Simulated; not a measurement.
The system is TiAs.

```xyz
4
Lattice="3.6802 0.0000 0.0000 -1.8401 3.1871 0.0000 0.0000 0.0000 6.0237" Properties=species:S:1:pos:R:3 pbc="T T T"
As    0.0000    2.1248    1.5059
As    1.8401    1.0624    4.5178
Ti    0.0000    0.0000    0.0000
Ti    0.0000    0.0000    3.0118
```

The cell is a database's computed one.

Below is the output of the program for this cell. Logs are shortened: lines on timing, memory, paths and dates and some standing lists are left out, and cuts for length are marked.

```text
Warning: RAYON_NUM_THREADS=2 ignored (pool sized by the plan → 2); use --threads N
LAPW: plane waves up to 8.001 Å⁻¹, error target 2.0e-3 eV per atom; small_component_spin mean_spin; Ti in spheres of 1.309 Å, 12 of its electrons in bands, Dirac shells []; As in spheres of 1.295 Å, 23 of its electrons in bands, Dirac shells [] (how accurate: hamiltonian.pseudopotentials.lapw.basis_error, Limitations)
Engine: dft, aarch64-unknown-linux-gnu
Pseudopotentials: kind: all_electron
Pseudopotential: As, LAPW, valence charge 23, lapw/all_electron/scalar/gaussian/As, Koelling and Harmon's equation, gaussian nucleus
Pseudopotential: Ti, LAPW, valence charge 12, lapw/all_electron/scalar/gaussian/Ti, Koelling and Harmon's equation, gaussian nucleus
Functional definition: PBEsol
  exchange = pbesol_x
  correlation = pbesol_c
Crystal: 4 atoms, lattice volume = 70.653 Å³
Basis set: ecut = 243.91336766804008 eV, 603 PW (Γ), exchange–correlation at level 2
Bands: 42, of which v1, the nominal top of the filled ones, is band 35 counted from 1 (34 counted from 0)
Symmetry: 24 space group operations
Space group: P63/mmc (ITA 194), of the structure as read, at distance tolerance 4.1e-5 Å
k-points: 30 of 320
Non-local potential: As, projectors of the file, none
Non-local potential: Ti, projectors of the file, none
[... 18 lines left out ...]
SCF 1 converged in 11 iterations: F = -169380.650270 eV  dr2 = 6.15e-9
SCF converged after 11 iterations
Free energy (F): -169380.650270 eV
Harris-Foulkes:  -169380.650270 eV  (|F-HF|=2.43e-8)
Internal energy: -169380.614869 eV  (E = F + TS)
E sigma→0 (E₀):  -169380.632569 eV
Entropy (-TS):   -0.035402 eV (-8.850 meV/atom)
Fermi energy:    13.791835 eV
--- Per-component energies (eV) ---
  E_band       = -2731.032457
  E_kinetic    = 172548.467612
  E_xc         = -6722.832240
  E_electrostatic = -335206.250241  (all electrons and nuclei)
  E_smearing   = -0.035402  (= −TS)
  E_closure    = 0.000000  (closes the sum)
  E_atoms      = -169352.159286  (free atoms, spherical and without spin; not in F)
  Σ components = -169380.650270   (vs F -169380.650270, Δ=0.00e0)
  Basis errors (estimates in eV, not in F): energy 5.5e-4 per atom: plane waves 4.8e-4 (2.7e-4 summed), levels above the bands 3.5e-29, relativity 8.9e-9, radial functions 7.1e-5, core shells 4.6e-7; eigenvalues (radial functions only) 2.1e-6; not estimated: angular momenta, meshes, grids; target (lapw.basis_error) 2.0e-3; muffin-tin radii Ti 1.309 Å, As 1.295 Å
--- Forces (eV/Å), atoms counted from 1 ---
  atom   1  As    -0.00000000     0.00000000     0.00000000
  atom   2  As     0.00000000    -0.00000000     0.00000000
  atom   3  Ti     0.00000000     0.00000000    -0.00000000
  atom   4  Ti     0.00000000     0.00000000     0.00000000
  max |Σ_I F_I| component: 1.16e-18 eV/Å
--- Stress (GPa, compression-positive) ---
       -4.082760       0.000000       0.000000
        0.000000      -4.082760       0.000000
        0.000000       0.000000      -2.389880
  P = ⅓ Tr σ = -3.5185 GPa (-35.185 kbar)
--- Band table (eV; the first three rows and the last of 30) ---
  k-point 0: bands = ["-170.7392", "-170.7392", "-114.3100", "-114.3100", "-114.2963", "-114.2963", "-114.2963", "-114.2963", "-43.3039", "-43.2753", "-21.5810", "-21.5810", "-21.5737", "-21.5737", "-21.5637", "-21.5637", "-21.5612", "-21.5601", "-21.5530", "-21.5530", "-19.7121", "-19.7121", "-19.6998", "-19.6814", "-19.6814", "-19.4184", "0.9826", "3.0862", "7.8053", "10.9186", "10.9186", "12.4274", "13.5721", "13.5721", "13.7317", "13.7317", "14.5786", "14.6195", "14.6195", "15.3034", "15.3034", "16.8916"]
  k-point 1: bands = ["-170.7392", "-170.7392", "-114.3100", "-114.3100", "-114.2963", "-114.2963", "-114.2963", "-114.2963", "-43.3012", "-43.2781", "-21.5808", "-21.5808", "-21.5755", "-21.5755", "-21.5616", "-21.5616", "-21.5611", "-21.5602", "-21.5535", "-21.5535", "-19.7092", "-19.7092", "-19.6843", "-19.6843", "-19.6735", "-19.4458", "1.1240", "2.7736", "8.3294", "11.0622", "11.0622", "12.1584", "13.0415", "13.0415", "13.6784", "13.6784", "14.2986", "14.7307", "14.7307", "15.8352", "15.8352", "16.2379"]
  k-point 2: bands = ["-170.7392", "-170.7392", "-114.3100", "-114.3100", "-114.2963", "-114.2963", "-114.2963", "-114.2963", "-43.2941", "-43.2852", "-21.5800", "-21.5800", "-21.5782", "-21.5782", "-21.5607", "-21.5604", "-21.5581", "-21.5581", "-21.5552", "-21.5552", "-19.7015", "-19.7015", "-19.6920", "-19.6920", "-19.6040", "-19.5170", "1.5297", "2.1340", "9.5750", "11.0507", "11.4858", "11.4858", "12.1656", "12.1656", "13.9754", "13.9754", "14.3863", "14.3863", "14.4661", "15.2475", "16.9899", "16.9899"]
  k-point 29: bands = ["-170.7392", "-170.7392", "-114.3100", "-114.3100", "-114.2963", "-114.2963", "-114.2963", "-114.2963", "-43.2892", "-43.2806", "-21.5849", "-21.5836", "-21.5788", "-21.5776", "-21.5571", "-21.5570", "-21.5556", "-21.5528", "-21.5514", "-21.5510", "-19.7616", "-19.7485", "-19.7385", "-19.7251", "-19.5783", "-19.4946", "3.1412", "3.1463", "8.8520", "9.0385", "9.9601", "10.5046", "11.0997", "11.1116", "13.9110", "14.0311", "14.6704", "15.0422", "15.2207", "15.4663", "15.6805", "16.0963"]
```

Question: Write the input and the command behind it.

Answer: Density of states with PBEsol, no spin polarisation. The files as run (others can give the same):

input.yaml
```yaml
crystal:
  lattice:
    - [3.6801875022, 0.0, 0.0]
    - [-1.8400937511, 3.1871358676, 0.0]
    - [0.0, 0.0, 6.02366704]
  atoms:
    - { symbol: As, position: [0.3333333333, 0.6666666667, 0.25] }
    - { symbol: As, position: [0.6666666667, 0.3333333333, 0.75] }
    - { symbol: Ti, position: [0.0, 0.0, 0.0] }
    - { symbol: Ti, position: [0.0, 0.0, 0.5] }
kpoints:
  mp_grid: { grid: [8, 8, 5] }
scf:
  occupations: { method: fermi_dirac, width: 0.05 }
hamiltonian:
  xc: pbesol
  pseudopotentials: { kind: all_electron, lapw: { basis_error: 0.002 } }
output:
  forces: true
  stress: true
  eigenvalues: true
  dos: { projected: false, de: 0.1, e_range: [-10, 8] }
```

Potentials or basis: all-electron LAPW, scalar-relativistic.
Run with:
```bash
$ dft run input.yaml --threads 2 --pin off --max-ram 8192MiB --backend cpu --events-out ev --progress --plain --runs-dir out
```

Time and hardware: the run behind this (4 atoms in its input) took 13 s of wall time on 2 threads of Arm Neoverse V1, with a peak memory of 0.41 GiB. The host was shared, and the program was a development build.
